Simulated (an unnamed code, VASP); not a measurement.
## One calculation of LuH2, two programs

File INCAR:

```
PREC = Accurate
ENCUT = 520
EDIFF = 1E-7
ISMEAR = -1
SIGMA = 0.05
LREAL = F
LASPH = T
NELM = 100
ALGO = Normal
ISIF = 2
LWAVE = F
LCHARG = T
GGA = PE
LELF = T
LVHAR = T
NBANDS = 20
```

Contents of KPOINTS:

```
regular mesh
0
Gamma
  9 9 9
```

File POSCAR:

```
LuH2
1.0
    0.0000000000      2.5165000000      2.5165000000
    2.5165000000      0.0000000000      2.5165000000
    2.5165000000      2.5165000000      0.0000000000
Lu H
1 2
Direct
    0.0000000000      0.0000000000      0.0000000000
    0.7500000000      0.7500000000      0.7500000000
    0.2500000000      0.2500000000      0.2500000000
```

input.yaml

```yaml
crystal:
  lattice:
    - [0.0, 2.5165, 2.5165]
    - [2.5165, 0.0, 2.5165]
    - [2.5165, 2.5165, 0.0]
  atoms:
    - { symbol: Lu, position: [0.0, 0.0, 0.0] }
    - { symbol: H, position: [0.75, 0.75, 0.75] }
    - { symbol: H, position: [0.25, 0.25, 0.25] }
kpoints:
  mp_grid: { grid: [9, 9, 9] }
scf:
  occupations: { method: fermi_dirac, width: 0.05 }
hamiltonian:
  xc: pbe
  pseudopotentials: { kind: all_electron, lapw: { basis_error: 0.001 } }
output:
  forces: true
  stress: true
  eigenvalues: true
```

Alike in both runs: task single point; functional PBE; k mesh 9 × 9 × 9; occupations fermi-dirac, width 0.05 eV; no spin polarisation.

|  | VASP | unnamed code |
| --- | --- | --- |
| version | VASP 6.6.1 | unnamed code |
| potentials or method | VASP PAW PBE potentials, release 64 (Lu, H) | all-electron LAPW, scalar-relativistic |
| plane-wave cutoff (eV) | 520 | see its input |

|  | VASP | unnamed code | unnamed code less VASP |
| --- | --- | --- | --- |
| gap on the k mesh at the Fermi level (eV) | none | none | - |
| pressure (GPa) | -0.4 | -0.7 | -0.29 |

A gap of «none» marks a metal or a gap that the smearing closes. The unnamed code ran all-electron here, so the differences hold the error of VASP's frozen core and of both bases.

Spin-orbit coupling is left out, which matters for the levels of Lu.

Time and hardware:

- unnamed code: 4.1 s of wall time on 2 threads of an Arm Neoverse V2, started by `dft run input.yaml --threads 2 --pin off --max-ram 6144MiB --backend cpu --events-out ev --progress --plain --runs-dir out`.

Each time is that of a single run on a host shared with other jobs, which can slow it. A time includes anything else that the run computed. The unnamed code was a development build. These times show the scale of the cost.
